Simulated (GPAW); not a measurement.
The system is KI.

```
I K
1.0
     0.00000    3.53277    3.53277
     3.53277    0.00000    3.53277
     3.53277    3.53277    0.00000
I K
1 1
Direct
  0.50000 0.50000 0.50000
  0.00000 0.00000 0.00000
```

```yaml
Program: GPAW 26.7.0
Task: relaxation of cell and atoms
Functional: PBE
Potentials_or_basis: GPAW PAW data sets (gpaw-data 1.2.1)
Cutoff: 600 eV
Basis: pw
k_mesh: 7 × 7 × 7
Occupations: fermi-dirac, width 0.05 eV
Spin: no spin polarisation
```

At the start: pressure 0.6 GPa; volume 44.09 Å³/atom.

Task: Where does the relaxation end?

Result: Over 3 steps the energy falls by 3.8 meV/atom and the volume is 46.13 Å³/atom (+4.6 %); space group Fm-3m (No. 225, to 0.05 Å).

Step by step:
```tsv
step	energy change (eV)	largest force (eV/Å)	pressure (GPa)	volume (Å³)
1	0.0000	0.0000	0.57	88.18
2	-0.0010	0.0000	0.53	88.48
3	-0.0076	0.0000	0.03	92.26
```

Final structure:
```
I K
1.0
     0.00000    3.58641    3.58641
     3.58641    0.00000    3.58641
     3.58641    3.58641    0.00000
I K
1 1
Direct
  0.50000 0.50000 0.50000
  0.00000 0.00000 0.00000
```

Caveat: the real-space grid changes only in steps as the cell moves.

The PBE cell relaxation behind this (2 atoms in its input) needed 59 s on one thread of Arm Neoverse V1. The host was shared with other jobs.
